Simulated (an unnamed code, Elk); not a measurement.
## AgCl: functional and spin–orbit coupling in an all-electron code

```
Ag Cl
1.0
     0.00000    2.77315    2.77315
     2.77315    0.00000    2.77315
     2.77315    2.77315    0.00000
Ag Cl
1 1
Direct
  0.50000 0.50000 0.50000
  0.00000 0.00000 0.00000
```

Atoms are numbered in the order listed.

The cell is COD entry 9011666, as deposited and not checked against the literature; nothing was relaxed.

Level of theory: Elk 11.2.3 with local patches, DFT, PBE, all-electron APW+lo, Dirac cores, scalar-relativistic bands.

Numerical set-up: a Γ-centred 9×9×9 k mesh, Fermi–Dirac smearing of 0.0136 eV, R·Kmax = 8 on the mean sphere radius, lmax = 10, no spin polarisation; local orbitals for empty d or f shells were added to the species files; the unnamed code's LAPW agrees with Elk's plain run of this crystal within 0.15 eV in the gap (where the two part, Elk's levels and gaps are left out).

Sphere radii are held at Ag 2.60, Cl 2.20 bohr in all runs.

```csv
run,gap on the k mesh (eV),sphere charge Ag1 (e),sphere charge Cl2 (e)
base (PBE),?,45.780,15.643
TB-mBJ exchange potential,?,45.779,15.882
TB-mBJ exchange potential and spin-orbit coupling,?,45.778,15.882
spin-orbit coupling on,0.92,45.780,15.642
```

Q: Fill in "gap on the k mesh (eV)" for the row "TB-mBJ exchange potential".

A: 3.05.

Q: Fill in "gap on the k mesh (eV)" for the row "base (PBE)".

A: 0.96.

Q: What belongs in the row "TB-mBJ exchange potential and spin-orbit coupling", column "gap on the k mesh (eV)"?

A: 2.99.

TB-mBJ is a potential without an energy functional, made for band gaps.

Wall times with 2 atoms in the input: unnamed code, 11 s on one thread of Arm Neoverse V2. The times give a sense of scale. The hosts were shared, and the unnamed code was a development build.
